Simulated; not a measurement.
**Run, CdP2**

Input file of the program:

```yaml
crystal:
  lattice:
    - [9.95850732, 0.0, 0.0]
    - [0.0, 5.43996036, 0.0]
    - [0.0, 0.0, 5.20155973]
  atoms:
    - { symbol: P, position: [0.9926, 0.2697, 0.9324] }
    - { symbol: P, position: [0.0074, 0.7303, 0.4324] }
    - { symbol: P, position: [0.5074, 0.7697, 0.4324] }
    - { symbol: P, position: [0.4926, 0.2303, 0.9324] }
    - { symbol: P, position: [0.1186, 0.4458, 0.585] }
    - { symbol: P, position: [0.8814, 0.5542, 0.085] }
    - { symbol: P, position: [0.3814, 0.9458, 0.085] }
    - { symbol: P, position: [0.6186, 0.0542, 0.585] }
    - { symbol: Cd, position: [0.1529, 0.1016, 0.2606] }
    - { symbol: Cd, position: [0.8471, 0.8984, 0.7606] }
    - { symbol: Cd, position: [0.3471, 0.6016, 0.7606] }
    - { symbol: Cd, position: [0.6529, 0.3984, 0.2606] }
  symmetry: { tolerance: 0.0003 }
kpoints:
  mp_grid: { grid: [3, 5, 5], shift: [0, 0, 0] }
  band_path:
    path:
      - [0.0, 0.0, 0.0]
      - [0.5, 0.0, 0.0]
      - [0.5, 0.5, 0.0]
      - [0.0, 0.5, 0.0]
      - [0.0, 0.0, 0.0]
      - [0.0, 0.0, 0.5]
      - [0.5, 0.0, 0.5]
      - [0.5, 0.5, 0.5]
      - [0.0, 0.5, 0.5]
      - [0.0, 0.0, 0.5]
      - [0.5, 0.0, 0.0]
    npoints: 6
magnetization:
  spin_polarized: false
scf:
  occupations: { method: fermi_dirac, width: 0.0337 }
  lower_state_search: "off"
  max_iter: 200
hamiltonian:
  pseudopotentials: { kind: paw }
  xc: r2scan
basis:
  ecutwfc: 500
  fft_grid_basis: typed
output:
  forces: true
  stress: true
  eigenvalues: true
  bader: true
  populations: true
  elf: true
  write_potential: true
  volumetric_format: npy
  dos:
    e_range: [-12, 8]
    de: 0.05
    projected: { site_lists: { Cd: [Cd], P: [P] } }
checkpoint:
  read: saved_state
```

The saved state is an earlier solution for the same cell, perhaps on another mesh. 

Excerpt of what it printed:

```
Pseudopotentials: kind: paw
Pseudopotential: P, paw, valence charge 5, recommended cutoff 500 eV (meta_gga), P.paw
Pseudopotential: Cd, paw, valence charge 20, recommended cutoff 500 eV (meta_gga), Cd.paw
Functional definition: r2SCAN
  exchange = r2scan_x(k0 = k0, k1 = k1, a1 = a1)
  correlation = r2scan_c
Crystal: 12 atoms, lattice volume = 281.789 Å³
Basis set: ecut = 500 eV, 7157 PW (Γ), exchange–correlation on 300×160×160 points (64 copies of the dense FFT grid, shifted against one another)
Bands: 72, of which v1, the nominal top of the filled ones, is band 60 counted from 1 (59 counted from 0)
Symmetry: 4 space group operations
Space group: Pna21 (ITA 33), of the structure as read, at distance tolerance 2.0e-3 Å
k-points: 18 of 75 (time reversal used)
Initial density: read from a saved state, or passed on in memory by an earlier SCF of this step, an earlier step, the calling program or the single point that the run made first
Functional: x = r2scan, c = r2scan; τ floored in thin density (d = 2e-4 eV/Å³)
Free energy (F): -39147.6020 eV
Harris-Foulkes:  -39147.6020 eV  (|F-HF|=6.87e-9)
Internal energy: -39147.6020 eV  (E = F + TS)
E sigma→0 (E₀):  -39147.6020 eV
Fermi energy:    7.7602 eV
--- Per-component energies (eV) ---
  E_band       = -2157.5779
  E_kinetic    = 2583.4083
  E_local      = -17223.0210  (includes V_loc(G=0)·N_el)
  E_nonlocal   = 399.4085
  E_hartree    = 7897.6365
  E_xc         = -1142.4955
  E_vxc        = -1509.0562  (∫ρ·V_xc dr)
  E_paw        = -21024.8415  (= ΣΔE_a)
  E_vpaw       = -2297.7995  (= ΣTr[D̂ρ^β])
  E_aug_tail   = 0.0000  (compensation charges beyond the density's cutoff)
  E_vtau       = 94.2058  (kinetic-family band-sum trace: ∫τ·v_τ [+ j·A + Jᵃ·Aᵃ] dr)
  E_ewald      = -10634.7115
  E_core_change = -2.9858  (= ΣΔE_core)
  E_smearing   =  0.0000  (= −TS)
--- Forces (eV/Å), atoms counted from 1 ---
  atom   1  P      0.6112    -0.3890    -1.7069
  atom   2  P     -0.6112     0.3890    -1.7069
  atom   3  P     -0.6112    -0.3890    -1.7069
  atom   4  P      0.6112     0.3890    -1.7069
  atom   5  P      0.5587    -0.9186     1.6488
  atom   6  P     -0.5587     0.9186     1.6488
  atom   7  P     -0.5587    -0.9186     1.6488
  atom   8  P      0.5587     0.9186     1.6488
  atom   9  Cd     0.3572    -0.3798     0.0581
  atom  10  Cd    -0.3572     0.3798     0.0581
  atom  11  Cd    -0.3572    -0.3798     0.0581
  atom  12  Cd     0.3572     0.3798     0.0581
--- Stress (GPa, compression-positive) ---
        0.1843       0.0000       0.0000
        0.0000       2.7664       0.0000
        0.0000       0.0000       0.6230
  P = ⅓ Tr σ = 1.1912 GPa (11.912 kbar)
--- Löwdin populations: 12 sites ---
  site symbol       q [e]
     0      P      5.4710
     1      P      5.4710
     2      P      5.4710
     3      P      5.4710
     4      P      5.4376
     5      P      5.4376
     6      P      5.4376
     7      P      5.4376
     8     Cd     18.7732
     9     Cd     18.7732
    10     Cd     18.7732
    11     Cd     18.7732
  spilling = 0.0106 (of n_electrons = 120.0000)
--- Bader charges: 12 sites ---
  site symbol  charge [e]  shift [e]
     0      P     -0.3103     0.0016
     1      P     -0.3103     0.0016
     2      P     -0.3103     0.0016
     3      P     -0.3103     0.0016
     4      P     -0.3274     0.0021
     5      P     -0.3275     0.0021
     6      P     -0.3274     0.0021
     7      P     -0.3275     0.0021
     8     Cd      0.6377     0.0037
     9     Cd      0.6377     0.0037
    10     Cd      0.6377     0.0037
    11     Cd      0.6377     0.0037
```

Absolute energies hang on the potentials; compare differences alone.

Origin: a database entry at a rescaled volume. Caveats: atoms or cell far from equilibrium.

Cost: the run behind this (12 atoms in its input) took 5.2 min of wall time on one thread (processor not recorded). The program was a development build.
